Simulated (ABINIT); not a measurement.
# Li2O (Fm-3m) in ABINIT: single point with r2SCAN

Aim: the single point of Li2O with r2SCAN.

All numbers are computed with ABINIT 10.8.3 (patched build); they aren't measurements. Logs are shortened: lines on timing, memory, paths and dates and some standing lists are left out, and cuts for length are marked. The log counts tension as positive stress, the text compression.

## 1. Starting point

The structure is cubic, space group Fm-3m (No. 225). Conventional cell: a = 4.654 Å, b = 4.654 Å, c = 4.654 Å, α = 90.00°, β = 90.00°, γ = 90.00°. O (site symmetry m-3m) is surrounded by 8 Li at 2.02 Å. Li (site symmetry -43m) has 4 O at 2.02 Å as nearest neighbours.

The cell comes from a database or a generator and needn't be the stable form of this composition.

## 2. Single point, r2SCAN

Input file run.abi:

```
# Pseudopotentials
pp_dirpath "./"
pseudos "O.GGA_PBE-JTH.xml, Li.GGA_PBE-JTH.xml"

# Structure
acell 6.2184632232 6.2184632232 6.2184632232
rprim
     0.0000000000     0.7071067812     0.7071067812
     0.7071067812     0.0000000000     0.7071067812
     0.7071067812     0.7071067812     0.0000000000
ntypat 2
znucl 8 3
natom 3
typat 1 2 2
xred
     0.0000000000     0.0000000000     0.0000000000
     0.2500000000     0.2500000000     0.2500000000
     0.7500000000     0.7500000000     0.7500000000

# Plane-wave basis
ecut 28.0
pawecutdg 50.0

# k points
kptopt 1
ngkpt 13 13 13
nshiftk 1
shiftk 0.0 0.0 0.0

# Exchange and correlation
ixc -497498
usekden 1
pawxcdev 0

# Bands and occupations
nband 10
occopt 3
tsmear 0.00183747

# SCF cycle
nstep 100
tolvrs 1.0e-7

# Output
iomode 3
prtwf 0
prtden 0
prteig 0
prtebands 0
enunit 1
```

Potentials or basis: JTH PAW PBE v2.0.

Started as:

```bash
$ abinit run.abi > log 2>&1
```

run.abo:

```text
.Version 10.8.3 of ABINIT
 Symmetries : space group Fm -3 m (#225); Bravais cF (face-center cubic)
================================================================================
 Values of the parameters that define the memory need of the present run
     intxc =       0    ionmov =       0      iscf =      17    lmnmax =       9
     lnmax =       5     mgfft =      30  mpssoang =       2    mqgrid =    3001
     natom =       3  nloc_mem =       2    nspden =       1   nspinor =       1
    nsppol =       1      nsym =      48    n1xccc =       1    ntypat =       2
    occopt =       3   xclevel =       2
       mpw =        1239          nfft =       27000          nkpt =          84
 PAW method is used; the additional fine FFT grid is defined by:
   mgfftf=        40    nfftf =     64000
================================================================================
================================================================================

--------------------------------------------------------------------------------
------------- Echo of variables that govern the present computation ------------
--------------------------------------------------------------------------------
 -outvars: echo values of preprocessed input variables --------
            acell      6.2184632232E+00  6.2184632232E+00  6.2184632232E+00 Bohr
              amu      1.59994000E+01  6.94100000E+00
             ecut      2.80000000E+01 Hartree
           enunit           1
                       outvar_i_n : Printing only first  50 k-points.
              ixc     -497498
                       outvar_i_n : Printing only first  50 k-points.
         kptrlatt       13    0    0      0   13    0      0    0   13
          kptrlen      8.08400219E+01
            natom           3
            nband          10
            ngfft          30      30      30
          ngfftdg          40      40      40
             nkpt          84
            nstep         100
             nsym          48
           ntypat           2
                       prtocc : prtvol=0, do not print more k-points.
           occopt           3
        pawecutdg      5.00000000E+01 Hartree
         pawxcdev           0
           prtden           0
        prtebands           0
           prteig           0
          prtkden           1
            prtwf           0
            rprim      0.0000000000E+00  7.0710678120E-01  7.0710678120E-01
                       7.0710678120E-01  0.0000000000E+00  7.0710678120E-01
                       7.0710678120E-01  7.0710678120E-01  0.0000000000E+00
          spgroup         225
           tolvrs      1.00000000E-07
           tsmear      1.83747000E-03 Hartree
            typat      1  2  2
          usekden           1
           useylm           1
                       outvars : Printing only first  50 k-points.
           xangst      0.0000000000E+00  0.0000000000E+00  0.0000000000E+00
                       1.1634271902E+00  1.1634271902E+00  1.1634271902E+00
                       3.4902815706E+00  3.4902815706E+00  3.4902815706E+00
            xcart      0.0000000000E+00  0.0000000000E+00  0.0000000000E+00
                       2.1985587569E+00  2.1985587569E+00  2.1985587569E+00
                       6.5956762707E+00  6.5956762707E+00  6.5956762707E+00
             xred      0.0000000000E+00  0.0000000000E+00  0.0000000000E+00
                       2.5000000000E-01  2.5000000000E-01  2.5000000000E-01
                       7.5000000000E-01  7.5000000000E-01  7.5000000000E-01
            znucl        8.00000    3.00000

================================================================================

 chkinp: Checking input parameters for consistency.

================================================================================
== DATASET  1 ==================================================================

--- !DatasetInfo
iteration_state: {dtset: 1, }
dimensions: {natom: 3, nkpt: 84, mband: 10, nsppol: 1, nspinor: 1, nspden: 1, mpw: 1239, }
cutoff_energies: {ecut:  28.0, pawecutdg:  50.0, }
electrons: {nelect:   1.20000000E+01, charge:   0.00000000E+00, occopt:   3.00000000E+00, tsmear:   1.83747000E-03, }
meta: {optdriver: 0, ionmov: 0, optcell: 0, iscf: 17, paral_kgb: 0, }
...

 Real(R)+Recip(G) space primitive vectors, cartesian coordinates (Bohr,Bohr^-1):
 R(1)=  0.0000000  4.3971175  4.3971175  G(1)= -0.1137109  0.1137109  0.1137109
 R(2)=  4.3971175  0.0000000  4.3971175  G(2)=  0.1137109 -0.1137109  0.1137109
 R(3)=  4.3971175  4.3971175  0.0000000  G(3)=  0.1137109  0.1137109 -0.1137109
 Unit cell volume ucvol=  1.7003339E+02 bohr^3
 Angles (23,13,12)=  6.00000000E+01  6.00000000E+01  6.00000000E+01 degrees

 Coarse grid specifications (used for wave-functions):

 getcut: wavevector=  0.0000  0.0000  0.0000  ngfft=  30  30  30
         ecut(hartree)=     28.000   => boxcut(ratio)=   2.02757

 Fine grid specifications (used for densities):

[... 62 lines left out ...]
- [  4.3971175,   0.0000000,   4.3971175, ]
- [  4.3971175,   4.3971175,   0.0000000, ]
lattice_lengths: [   6.21846,    6.21846,    6.21846, ]
lattice_angles: [ 60.000,  60.000,  60.000, ] # degrees, (23, 13, 12)
lattice_volume:   1.7003339E+02
convergence: {deltae: -1.105E-08, res2:  8.109E-08, residm:  1.626E-03, diffor: null, }
etotal    :  -3.11045949E+01
entropy   :   0.00000000E+00
fermie    :   4.22882996E-02
cartesian_stress_tensor: # hartree/bohr^3
- [  1.39783059E-04,   0.00000000E+00,   0.00000000E+00, ]
- [  0.00000000E+00,   1.39783059E-04,   0.00000000E+00, ]
- [  0.00000000E+00,   0.00000000E+00,   1.39783059E-04, ]
pressure_GPa:  -4.1126E+00
xred      :
- [  0.0000E+00,   0.0000E+00,   0.0000E+00,  O]
- [  2.5000E-01,   2.5000E-01,   2.5000E-01, Li]
- [  7.5000E-01,   7.5000E-01,   7.5000E-01, Li]
cartesian_forces: # hartree/bohr
- [ -0.00000000E+00,  -0.00000000E+00,  -0.00000000E+00, ]
- [ -0.00000000E+00,  -0.00000000E+00,  -0.00000000E+00, ]
- [ -0.00000000E+00,  -0.00000000E+00,  -0.00000000E+00, ]
force_length_stats: {min:   0.00000000E+00, max:   0.00000000E+00, mean:   0.00000000E+00, }
...

 Integrated electronic density in atomic spheres:
 ------------------------------------------------
 Atom  Sphere_radius  Integrated_density
    1        1.41465          4.54341947
    2        1.60265          2.12334681
    3        1.60265          2.12334681

================================================================================

 ----iterations are completed or convergence reached----

 Mean square residual over all n,k,spin=   20.242E-07; max=  16.264E-04
 reduced coordinates (array xred) for    3 atoms
       0.000000000000      0.000000000000      0.000000000000
       0.250000000000      0.250000000000      0.250000000000
       0.750000000000      0.750000000000      0.750000000000
 rms dE/dt=  0.0000E+00; max dE/dt=  0.0000E+00; dE/dt below (all hartree)
    1       0.000000000000      0.000000000000      0.000000000000
    2       0.000000000000      0.000000000000      0.000000000000
    3       0.000000000000      0.000000000000      0.000000000000

 cartesian coordinates (angstrom) at end:
    1      0.00000000000000     0.00000000000000     0.00000000000000
    2      1.16342719018483     1.16342719018483     1.16342719018483
    3      3.49028157055450     3.49028157055450     3.49028157055450

 cartesian forces (hartree/bohr) at end:
    1     -0.00000000000000    -0.00000000000000    -0.00000000000000
    2     -0.00000000000000    -0.00000000000000    -0.00000000000000
    3     -0.00000000000000    -0.00000000000000    -0.00000000000000
 frms,max,avg= 0.0000000E+00 0.0000000E+00   0.000E+00  0.000E+00  0.000E+00 h/b

 cartesian forces (eV/Angstrom) at end:
    1     -0.00000000000000    -0.00000000000000    -0.00000000000000
    2     -0.00000000000000    -0.00000000000000    -0.00000000000000
    3     -0.00000000000000    -0.00000000000000    -0.00000000000000
 frms,max,avg= 0.0000000E+00 0.0000000E+00   0.000E+00  0.000E+00  0.000E+00 e/A
 length scales=  6.218463223200  6.218463223200  6.218463223200 bohr
              =  3.290669022323  3.290669022323  3.290669022323 angstroms
 Fermi (or HOMO) energy (eV) =   1.15072   Average Vxc (eV)=  -9.69850
 Eigenvalues (   eV  ) for nkpt=  84  k points:
 kpt#   1, nband= 10, wtk=  0.00046, kpt=  0.0000  0.0000  0.0000 (reduced coord)
 -44.43122  -44.13553  -16.57196   -0.20337   -0.20337   -0.20337    5.58289   12.70372
  12.70372   12.70372
 prteigrs : prtvol=0 or 1, do not print more k-points.

--- !EnergyTerms
iteration_state     : {dtset: 1, }
comment             : Components of total free energy in Hartree
kinetic             :  1.08922001550255E+01
hartree             :  7.15110629497070E+00
xc                  : -4.32382339032408E+00
Ewald energy        : -1.84744399458297E+01
psp_core            :  1.13188205378110E+00
local_psp           : -2.05374165725186E+01
PAW spherical_terms : -6.94420855697753E+00
internal            : -3.11046999618726E+01
'-kT*entropy'       : -1.15393509945958E-15
total_energy        : -3.11046999618726E+01
total_energy_eV     : -8.46402004727866E+02
...

--- !EnergyTermsDC
iteration_state     : {dtset: 1, }
comment             : '"Double-counting" decomposition of free energy'
band_energy         : -8.01753054319711E+00
Ewald energy        : -1.84744399458297E+01
psp_core            :  1.13188205378110E+00
xc_dc               : -5.62357881201689E+00
PAW spherical_terms : -1.20927688340848E-01
internal            : -3.11045949356035E+01
'-kT*entropy'       : -1.15393509945958E-15
total_energy_dc     : -3.11045949356035E+01
total_energy_dc_eV  : -8.46399146817491E+02
...

--- !EnergyTermsWithPAWCore
iteration_state     : {dtset: 1, }
comment             : 'Components of total free energy, including PAW core contributions'
Total energy        : -9.05161883076993E+01
Total energy DC     : -9.05160832814301E+01
Total energy (eV)   : -2.46307096155475E+03
Total energy DC (eV): -2.46306810364438E+03
...

 Cartesian components of stress tensor (hartree/bohr^3)
  sigma(1 1)=  1.39783059E-04  sigma(3 2)=  0.00000000E+00
  sigma(2 2)=  1.39783059E-04  sigma(3 1)=  0.00000000E+00
  sigma(3 3)=  1.39783059E-04  sigma(2 1)=  0.00000000E+00

-Cartesian components of stress tensor (GPa)         [Pressure= -4.1126E+00 GPa]
- sigma(1 1)=  4.11255960E+00  sigma(3 2)=  0.00000000E+00
- sigma(2 2)=  4.11255960E+00  sigma(3 1)=  0.00000000E+00
- sigma(3 3)=  4.11255960E+00  sigma(2 1)=  0.00000000E+00

== END DATASET(S) ==============================================================
================================================================================

 -outvars: echo values of variables after computation  --------
            acell      6.2184632232E+00  6.2184632232E+00  6.2184632232E+00 Bohr
           etotal     -3.1104594936E+01
            fcart     -0.0000000000E+00 -0.0000000000E+00 -0.0000000000E+00
                      -0.0000000000E+00 -0.0000000000E+00 -0.0000000000E+00
                      -0.0000000000E+00 -0.0000000000E+00 -0.0000000000E+00
            rprim      0.0000000000E+00  7.0710678120E-01  7.0710678120E-01
                       7.0710678120E-01  0.0000000000E+00  7.0710678120E-01
                       7.0710678120E-01  7.0710678120E-01  0.0000000000E+00
           strten      1.3978305948E-04  1.3978305948E-04  1.3978305948E-04
                       0.0000000000E+00  0.0000000000E+00  0.0000000000E+00
           xangst      0.0000000000E+00  0.0000000000E+00  0.0000000000E+00
                       1.1634271902E+00  1.1634271902E+00  1.1634271902E+00
                       3.4902815706E+00  3.4902815706E+00  3.4902815706E+00
             xred      0.0000000000E+00  0.0000000000E+00  0.0000000000E+00
                       2.5000000000E-01  2.5000000000E-01  2.5000000000E-01
                       7.5000000000E-01  7.5000000000E-01  7.5000000000E-01
 Calculation completed.
```

Wall time 94 s (1 thread of Arm Neoverse V1, shared host); peak memory 0.13 GiB.

Results:

```yaml
Free_energy: -846.3991 eV
Pressure: -4.1 GPa
Band_gap_on_the_k_mesh: 5.70 eV, indirect (least direct gap 5.79 eV)
Valence_electrons_inside_the_program's_atomic_spheres: O 4.54; Li 2.12
```

Caveat: totals of a meta-GGA on PAW files have another zero than those of a GGA; the PAW data sets were made with another functional, which shifts forces and pressure a little; an odd mesh through Γ misses points on the zone boundary, where band edges often lie.
